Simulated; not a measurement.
# CuO (P1): reference runs

Reference runs on CuO: the cell as given.

All numbers are computed with an electronic-structure code; they aren't measurements. Logs are shortened: lines on timing, memory, paths and dates and some standing lists are left out, and cuts for length are marked.

## Step 1: The cell of the first run

The typed cell holds 4 atoms: a = 2.988 Å, b = 2.816 Å, c = 5.493 Å, α = 74.89°, β = 74.25°, γ = 66.24°.

The cell comes from a database or a generator and needn't be the stable form of this composition.

## Step 2: Single point, PBE

input.yaml reads:

```yaml
crystal:
  lattice:
    - [0.18960382, -2.17228837, -2.0431441]
    - [-2.01972352, 0.10629521, -1.95983549]
    - [2.38320037, 2.28583939, -4.38944304]
  atoms:
    - { symbol: Cu, position: [0.45623224, 0.53068563, 0.48541174] }
    - { symbol: Cu, position: [0.97428428, 0.98586739, 0.0243612] }
    - { symbol: O, position: [0.80166267, 0.74472112, 0.73928024] }
    - { symbol: O, position: [0.26782081, 0.23872587, 0.25094681] }
hamiltonian:
  xc: pbe
  pseudopotentials: { kind: paw }
kpoints:
  mp_grid: { grid: [10, 10, 5] }
scf:
  occupations: { method: fermi_dirac, width: 0.05 }
output:
  forces: true
  stress: true
  eigenvalues: true
```

Potentials or basis: built-in PAW.

Run with:

```
$ dft run input.yaml --threads 2 --pin off --max-ram 5632MiB --backend cpu --events-out ev --progress --plain --runs-dir out
```

What it wrote:

```text
Warning: RAYON_NUM_THREADS=2 ignored (pool sized by the plan → 2); use --threads N
Engine: dft, x86_64-unknown-linux-gnu
Pseudopotentials: kind: paw
Pseudopotential: Cu, paw, valence charge 19, recommended cutoff 420 eV (normal), Cu.paw
Pseudopotential: O, paw, valence charge 6, recommended cutoff 420 eV (normal), O.paw
Functional definition: PBE
  parameter kappa = 0.804
  parameter beta = 0.06672455060314922
  exchange = pbe_x(kappa = kappa, mu = beta*pi^2/3)
  correlation = pbe_c(beta = beta)
Crystal: 4 atoms, lattice volume = 40.116 Å³
Basis set: ecut = 420 eV, 785 PW (Γ), exchange–correlation on 40×40×80 points (8 copies of the dense FFT grid, shifted against one another)
Bands: 30, of which v1, the nominal top of the filled ones, is band 25 counted from 1 (24 counted from 0)
Symmetry: 1 space group operations
Space group: P1 (ITA 1), of the structure as read, at distance tolerance 3.4e-5 Å
k-points: 252 of 500 (time reversal used)
Non-local potential: Cu, projectors of the file, l = 0: 3, l = 1: 2, l = 2: 3, l = 3: 1
Non-local potential: O, projectors of the file, l = 0: 2, l = 1: 2, l = 2: 1
PAW form: soft (Blöchl's): semilocal exchange-correlation on the pseudo side does not see the compensation charge
PAW one-centre angular grid: Cu, 590 points (default); XC on 64 Gauss nodes
PAW one-centre angular grid: O, 110 points (default); XC on 64 Gauss nodes
Initial density: superposition of atomic densities (neutral atoms: chi_scale 0, normalization atom), corrected by the library's trained network
Initial wavefunctions: pseudopotential atomic-orbital guess
Functional: x = pbe(κ = 0.804, μ = 0.2195149727645171), c = pbe(β = 0.06672455060314922)
SCF iter   1: F=—  HF=-14381.401437 eV  |F-HF|=—  |Δ(HF+E_count)|=         —  Δρ=3.35e-3  dr2=1.96e-3  ethr=1.77e-3  ⟨swp⟩=5.3  Hψ=25551  notcnv=0
preconditioner: auto → Kerker (q_TF=auto, 2.830 Å⁻¹)  [metal: Δε(μ)=0.002 eV  Ē_g=10.995 eV  σ=0.050 eV  W_gap=0.01  n_scr=18 (ndim 8)  ℏωp=34.2 eV  f_vac=0.002  D(μ)=3.65/eV (n_scr^D=42)]
SCF iter   2: F=—  HF=-14381.401630 eV  |F-HF|=—  |Δ(HF+E_count)|=   1.93e-4  Δρ=1.47e-3  dr2=3.90e-4  ethr=3.91e-6  ⟨swp⟩=2.0  Hψ=13838  notcnv=0
SCF iter   3: F=—  HF=-14381.401693 eV  |F-HF|=—  |Δ(HF+E_count)|=   6.25e-5  Δρ=4.39e-4  dr2=5.60e-5  ethr=7.81e-7  ⟨swp⟩=1.0  Hψ=7560  notcnv=0
SCF iter   4: F=—  HF=-14381.401694 eV  |F-HF|=—  |Δ(HF+E_count)|=   1.55e-6  Δρ=1.54e-4  dr2=9.10e-6  ethr=1.12e-7  ⟨swp⟩=2.7  Hψ=11708  notcnv=0
SCF iter   5: F=—  HF=-14381.401695 eV  |F-HF|=—  |Δ(HF+E_count)|=   6.30e-7  Δρ=5.70e-5  dr2=2.29e-6  ethr=1.82e-8  ⟨swp⟩=2.1  Hψ=10655  notcnv=0
SCF iter   6: F=—  HF=-14381.401695 eV  |F-HF|=—  |Δ(HF+E_count)|=   1.90e-7  Δρ=3.67e-5  dr2=5.20e-7  ethr=4.59e-9  ⟨swp⟩=2.0  Hψ=10964  notcnv=0
SCF iter   7: F=—  HF=-14381.401695 eV  |F-HF|=—  |Δ(HF+E_count)|=   6.11e-8  Δρ=1.16e-5  dr2=1.48e-7  ethr=1.04e-9  ⟨swp⟩=2.3  Hψ=11145  notcnv=0
SCF iter   8: F=-14381.401695 eV  HF=-14381.401695 eV  |F-HF|=1.55e-8  |Δ(HF+E_count)|=   4.17e-9  Δρ=4.47e-6  dr2=1.77e-8  ethr=2.00e-10  ⟨swp⟩=4.0  Hψ=23833  notcnv=0
SCF 1 converged in 8 iterations: F = -14381.401695 eV  dr2 = 1.77e-8
SCF converged after 8 iterations
Free energy (F): -14381.401695 eV
Harris-Foulkes:  -14381.401695 eV  (|F-HF|=1.55e-8)
Internal energy: -14381.371561 eV  (E = F + TS)
E sigma→0 (E₀):  -14381.386628 eV
Entropy (-TS):   -0.030134 eV (-7.533 meV/atom)
Fermi energy:    12.007269 eV
--- Per-component energies (eV) ---
  E_band       = -837.495637
  E_kinetic    = 938.935651
  E_local      = -9503.895298  (includes V_loc(G=0)·N_el)
  E_nonlocal   = 886.866589
  E_hartree    = 4118.381802
  E_xc         = -321.842159
  E_vxc        = -413.047767  (∫ρ·V_xc dr)
  E_paw        = -3646.240996  (= ΣΔE_a)
  E_vpaw       = -983.122089  (= ΣTr[D̂ρ^β])
  E_aug_tail   = 0.005241  (compensation charges beyond the density's cutoff)
  E_ewald      = -6853.582391
  E_smearing   = -0.030134  (= −TS)
  E_closure    = -0.000000  (closes the sum)
  Σ components = -14381.401695   (vs F -14381.401695, Δ=0.00e0)
--- Forces (eV/Å), atoms counted from 1 ---
  atom   1  Cu     1.09526617     0.03394992    -1.23867914
  atom   2  Cu    -0.77581665    -1.01786675     0.59318072
  atom   3  O      0.06583161     0.56743107     0.03466825
  atom   4  O     -0.38529400     0.41648211     0.61084212
  max |Σ_I F_I| component: 1.29e-5 eV/Å
--- Stress (GPa, compression-positive) ---
       -4.121469       1.223019       7.765469
        1.223021      -2.967037       1.872363
        7.765471       1.872367      -3.744132
  P = ⅓ Tr σ = -3.6109 GPa (-36.109 kbar)
--- Band table (eV; the first three rows and the last of 252) ---
  k-point 0: bands = ["-100.1224", "-99.9895", "-57.5238", "-57.5055", "-57.4754", "-57.4671", "-57.3735", "-57.2750", "-7.3668", "-5.8611", "4.7694", "7.2577", "7.6793", "8.8304", "8.9787", "9.4664", "9.5832", "9.9032", "10.0483", "10.2065", "10.3340", "10.5190", "10.8905", "11.0539", "12.3423", "12.6231", "13.0854", "18.0676", "20.2895", "25.6072"]
  k-point 1: bands = ["-100.1224", "-99.9894", "-57.5238", "-57.5055", "-57.4754", "-57.4672", "-57.3735", "-57.2750", "-7.3196", "-5.9329", "5.0485", "7.3040", "7.7243", "8.2528", "9.0119", "9.3474", "9.5576", "9.8773", "9.9792", "10.1009", "10.2167", "10.5049", "11.1211", "11.2878", "12.2739", "12.5102", "13.7559", "17.5608", "20.8605", "25.8345"]
  k-point 2: bands = ["-100.1224", "-99.9895", "-57.5237", "-57.5055", "-57.4753", "-57.4673", "-57.3735", "-57.2750", "-7.2319", "-6.0597", "5.7570", "7.0388", "7.6161", "7.8967", "8.6652", "9.1259", "9.6295", "9.8839", "9.9466", "10.0449", "10.1535", "10.3512", "11.6036", "11.7280", "12.0418", "12.2002", "15.0456", "16.4833", "22.1402", "24.2916"]
  k-point 251: bands = ["-100.1210", "-99.9880", "-57.5279", "-57.5156", "-57.4823", "-57.4772", "-57.3816", "-57.2783", "-6.2907", "-5.1830", "5.2993", "6.5454", "6.7777", "7.0101", "7.7543", "8.2392", "9.5484", "10.0577", "10.3406", "10.4262", "10.6409", "10.7965", "11.0301", "11.4364", "11.7336", "12.0425", "18.1959", "18.8721", "20.7546", "21.2484"]
```

Wall time 28 s (2 threads of AMD EPYC (Zen 3), shared host); peak memory 0.5 GiB.

What came out:

```yaml
Free_energy: -14381.4017 eV
Pressure: -3.6 GPa
Largest_force: 1.654 eV/Å
Band_gap_on_the_k_mesh: none (metal or under the smearing width)
```

Forces on the atoms (eV/Å):
```
Cu   1.095  0.034 -1.239
Cu  -0.776 -1.018  0.593
O    0.066  0.567  0.035
O   -0.385  0.416  0.611
```

Caveat: the pressure holds a Pulay correction of +0.7 GPa for the finite cutoff; the run has no spin polarisation; semilocal functionals often make such compounds metallic where correlation or magnetic order opens a gap, which also shifts bond lengths; forces of over 1 eV/Å show positions far from the minimum, so gaps and moduli don't describe the material at rest.
